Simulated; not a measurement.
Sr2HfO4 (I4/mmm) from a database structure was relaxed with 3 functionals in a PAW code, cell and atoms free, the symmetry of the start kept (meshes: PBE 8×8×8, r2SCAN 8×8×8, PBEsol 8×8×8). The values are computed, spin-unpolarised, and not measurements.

The PBE result:
```cif
data_structure
_symmetry_space_group_name_H-M 'I4/mmm'
_symmetry_Int_Tables_number 139
_cell_length_a 4.1265
_cell_length_b 4.1265
_cell_length_c 12.8062
_cell_angle_alpha 90.000
_cell_angle_beta 90.000
_cell_angle_gamma 90.000
_cell_volume 218.06
loop_
_atom_site_label
_atom_site_type_symbol
_atom_site_symmetry_multiplicity
_atom_site_Wyckoff_symbol
_atom_site_fract_x
_atom_site_fract_y
_atom_site_fract_z
_atom_site_occupancy
Sr1 Sr 4 e 0.50000 0.50000 0.14773 1
Hf1 Hf 2 a 0.00000 0.00000 0.00000 1
O1 O 4 c 0.00000 0.50000 0.00000 1
O2 O 4 e 0.50000 0.50000 0.33529 1
```

It is tetragonal, I4/mmm (No. 139); conventional cell a = 4.126 Å, c = 12.806 Å, 15.58 Å³ an atom. Around Sr lie 9 O at 2.40–2.93 Å; around Hf lie 6 O at 2.06–2.11 Å; around O lie 2 Hf at 2.06 Å and 4 Sr at 2.80 Å; around O lie 1 Hf at 2.11 Å and 5 Sr at 2.40–2.93 Å.

Q: Order the functionals by the relaxed volume, smallest first.
A. PBE
B. r2SCAN
C. PBEsol

A: C (15.03 Å³/atom), B (15.23 Å³/atom), A (15.58 Å³/atom).

Q: How does the cell change with r2SCAN?

A: a = 4.090 Å, c = 12.745 Å; the volume differs by -2.2 % from PBE's. Sr has 9 O at 2.40–2.90 Å; Hf has 6 O at 2.05–2.09 Å; O has 2 Hf at 2.05 Å and 4 Sr at 2.78 Å (further sites aren't listed).

Q: What lattice does PBEsol give?

A: a = 4.079 Å, c = 12.644 Å; the volume differs by -3.5 % from PBE's. Sr has 9 O at 2.37–2.89 Å; Hf has 6 O at 2.04–2.09 Å; O has 2 Hf at 2.04 Å and 4 Sr at 2.76 Å (further sites aren't listed).

Q: Held at the r2SCAN cell, what mean stress does PBE find, and does its sign point to its own minimum?

A: Yes. PBE +3.11 GPa, and its relaxed volume is +2.3 % from r2SCAN's. Compression counts positive, so a positive stress asks for a larger cell.

Wall time of the runs with 7 atoms in the input: PBE band structure, 3.2 s; PBEsol relaxation, 15 s; PBE relaxation, 15 s; r2SCAN relaxation, 27 s. They ran on 4 threads of AMD EPYC 9R45 (Zen 5). Launch command: `dft run input.yaml --threads 4 --pin off --max-ram 6451MiB --backend cpu --events-out ev --progress --plain --runs-dir out`. The times give a sense of scale, and aren't a controlled comparison. The hosts were shared, and the program was a development build.
